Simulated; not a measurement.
# ³³S fingerprints of the forms of ZnIn₂S₄

Level of theory: DFT, r2SCAN, plane waves and PAW, scalar-relativistic, 500 eV cutoff. Q(³³S) = -69.40 mb, I = 3/2. The cells come from the Materials Project (computed, not necessarily observed phases), with the atoms as given. Calculated pressures reach 2 GPa in size and forces 0.2 eV/Å in them. Spin–orbit coupling is left out.

Task: Rank the structures by their largest ³³S |C_Q|, smallest first.
A. P6_3mc, 14 atoms in the cell run; S sites: (1) 3 Zn at 2.32 Å. (2) 4 In at 2.46–2.74 Å. (3) 3 In at 2.59 Å, 1 Zn at 2.70 Å. (4) 3 In at 2.51 Å.
B. P-3m1, 14 atoms in the cell run; S sites: (1) 4 Zn at 2.33–2.59 Å. (2) 4 In at 2.41–2.79 Å. (3) 3 In at 2.54 Å. (4) 3 In at 2.57 Å.
C. Fd-3m, 14 atoms in the cell run; S site: 1 Zn at 2.41 Å, 3 In at 2.64 Å

Result: C (6.92 MHz), A (15.0 MHz), B (20.1 MHz).

In ZnIn2S4 (P-3m1), ZnIn2S4 (P6_3mc) small gradients can still move by 0.1 × 10²¹ V/m² or more with the k-mesh.

Timing: 3 timed runs behind this (inputs of 14 atoms) needed 38 s to 2 min of wall time each, on one thread of various Arm Neoverse and Intel Xeon processors. The hosts were shared, so the times are rough. The program was a development build.
